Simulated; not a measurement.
A surface is cut from this relaxed crystal of TiAl$_{2}$:

```
Ti Al
1.0
     1.95033   -6.02628    0.00000
     1.95033    6.02628    0.00000
     0.00000    0.00000    3.97242
Ti Al
2 4
Direct
  0.65622 0.34378 0.00000
  0.34378 0.65622 0.00000
  0.00000 0.00000 0.00000
  0.82710 0.17290 0.50000
  0.17290 0.82710 0.50000
  0.50000 0.50000 0.50000
```

Miller indices refer to the conventional cell of Cmmm (No. 65), a = 3.901 Å, b = 12.053 Å, c = 3.972 Å, α = 90.00°, β = 90.00°, γ = 90.00°.

The (010) slab of 5 planes, 8.3 Å thick with 15 Å of vacuum as cut; outer planes TiAl (top) and TiAl (bottom).

These are results of DFT PBEsol, scalar-relativistic, plane waves, PAW, not measurements. Plane waves to 420 eV, a k mesh through Γ of 9×9×1 on the computed 10-atom cell and Gaussian smearing (0.10 eV); no spin polarisation. A dipole correction removes the field between periodic images along c.

The slab isn't stoichiometric (Ti2Al3), so its surface energy depends on the chemical potentials; it is given with the excess atoms taken from the element's standard state, a limit at which the compound may itself be unstable, so the figure can be too low.

Results for the relaxed slab:

| Property | Result |
| --- | --- |
| Surface energy with the excess atoms taken from the elements | 1.67 J/m² |
| Work function | 4.16 eV |

Relaxation lowers the energy by 0.072 J/m² a face; the largest move is 0.114 Å.

```json
{"plane (bottom to top)": "1", "atoms": "TiAl", "spacing to next, bulk (Å)": "2.059", "relaxed (Å)": "2.002", "change (%)": "-2.8", "rumpling (Å)": "0.014"}
{"plane (bottom to top)": "2", "atoms": "TiAl", "spacing to next, bulk (Å)": "1.983", "relaxed (Å)": "2.020", "change (%)": "+1.9", "rumpling (Å)": "0.195"}
{"plane (bottom to top)": "3", "atoms": "Al2", "spacing to next, bulk (Å)": "1.983", "relaxed (Å)": "2.020", "change (%)": "+1.9", "rumpling (Å)": "0.000"}
{"plane (bottom to top)": "4", "atoms": "TiAl", "spacing to next, bulk (Å)": "2.059", "relaxed (Å)": "2.002", "change (%)": "-2.8", "rumpling (Å)": "0.195"}
{"plane (bottom to top)": "5", "atoms": "TiAl", "spacing to next, bulk (Å)": "", "relaxed (Å)": "", "change (%)": "", "rumpling (Å)": "0.014"}
```

Cost: 6 of the runs behind this took 0.42 s to 3.7 min of wall time each (median 33 s), on 1 to 4 threads of various AMD EPYC and Intel Xeon processors (where recorded). For example: PBEsol single point (2 runs, 6 to 10 atoms), 13 to 53 s each on one thread; PBEsol cell relaxation (6 atoms), 2.7 min on one thread; PBEsol relaxation (10 atoms), 3.7 min on one thread. Launch command of the longest: `dft run input.yaml --threads 1 --pin off --max-ram 2560MiB --backend cpu --events-out ev --progress --plain --runs-dir out`. This isn't a like-for-like benchmark. Some hosts were shared, so the times are rough. The program was a development build.
